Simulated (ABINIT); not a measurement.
Here is an ABINIT 10.8.3 (patched build) calculation.

The input run.abi:

```
pp_dirpath "./"
pseudos "Hf.upf, S.upf"

acell 3*1.0
rprim
     6.8779684858     0.0000000000     0.0000000000
    -3.4389842429     5.9564954351     0.0000000000
     0.0000000000     0.0000000000    11.4433545989
ntypat 2
znucl 72 16
natom 3
typat 1 2 2
xred
     0.0000000000     0.0000000000     0.0000000000
     0.3333333333     0.6666666667     0.2360479500
     0.6666666667     0.3333333333     0.7639520500

ecut 25.0

kptopt 1
ngkpt 6 6 4
nshiftk 1
shiftk 0.0 0.0 0.0

ixc 7

nband 16
occopt 3
tsmear 0.05 eV

nstep 100
tolvrs 1.0e-10

iomode 3
prtwf 0
prtden 0
prteig 0
prtebands 0
enunit 2
```

Potentials or basis: PseudoDojo NC SR LDA v0.4.1 standard.

Run with:

```console
$ abinit run.abi > log 2>&1
```

Q: Estimate the largest force.

A: 0.311 eV/Å.

Q: What does it give for the band gap on the k mesh?

A: 1.07 eV, indirect (least direct gap 1.84 eV).

Forces on the atoms (eV/Å):
```
Hf   0.000  0.000  0.000
S    0.000  0.000 -0.311
S    0.000  0.000  0.311
```

Caveat: spin-orbit coupling is left out, which moves the levels of the heavy elements.

**The experiment to reproduce.**

“Stress-Tuned Optical Transitions in Layered 1T-MX2 (M=Hf, Zr, Sn; X=S, Se) Crystals”, 2022, pmc:9565717 quotes, for a bulk crystal of HfS2: band gap 1.96 eV (indirect).

Against the measured gap of HfS2, 1.96 eV (indirect; quoted in “Stress-Tuned Optical Transitions in Layered 1T-MX2 (M=Hf, Zr, Sn; X=S, Se) Crystals”, 2022, pmc:9565717), the calculated 1.07 eV is off by -0.89 eV. Spin-orbit coupling on Hf is left out. The value is that of LDA on a finite k mesh, which can miss the band edges, without temperature or zero-point motion. Semilocal functionals fall short of measured gaps as a rule. The cell is a database's relaxed one, not the measured one, which moves gaps too.

Cost: the LDA single point behind this (3 atoms in its input) took 38 s of wall time on one thread of Arm Neoverse V1. The host was shared with other jobs, which can slow a run.
